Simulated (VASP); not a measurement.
Crystal: InAs.

```
CELL_PARAMETERS angstrom
0.00000 2.87730 2.87730
2.87730 0.00000 2.87730
2.87730 2.87730 0.00000
ATOMIC_POSITIONS crystal
In 0.50000 0.50000 0.50000
As 0.00000 0.00000 0.00000
```

Measurements of this composition are mostly on another form, of space group No. 216.

* Program: VASP 6.6.1
* Task: single point
* Functional: PBE
* Potentials or basis: VASP PAW PBE potentials, release 64 (In_d, As)
* Cutoff: 520 eV
* k mesh: 8 × 8 × 8
* Occupations: fermi-dirac, width 0.05 eV
* Spin: no spin polarisation

On this cell: pressure 0.0 GPa; largest force zero by symmetry; band gap on the k mesh none (metal or under the smearing width).

The same run follows on a disturbed copy (atoms moved at random, drawn with an rms of 0.05 Å):

```
In As
1.0
     0.00000    2.87730    2.87730
     2.87730    0.00000    2.87730
     2.87730    2.87730    0.00000
In As
1 1
Direct
  0.50926 0.50685 0.49117
  0.01443 0.00044 0.99679
```

**Question.** What does the disturbed cell give?

**Answer.** The energy (extrapolated to zero smearing) moves by +0.5 meV/atom; pressure 0.0 GPa; largest force 0.067 eV/Å; band gap on the k mesh none (metal or under the smearing width).

Forces on the atoms (eV/Å):
```
In  -0.005  0.067 -0.008
As   0.005 -0.067  0.008
```

Stress tensor (GPa, compression positive):
```
-0.01  0.00  0.00
 0.00  0.08  0.00
 0.00  0.00 -0.01
```

Timing: of two timed runs behind this (PBE single point; inputs of 2 atoms), the shorter took 35 s of wall time and the longer 4.6 min, on one MPI rank of Intel Xeon Platinum 8175M (Skylake/Cascade Lake). Launch command: `mpirun -np 1 vasp_std > vasp.out`. The hosts were shared with other jobs, which can slow a run.
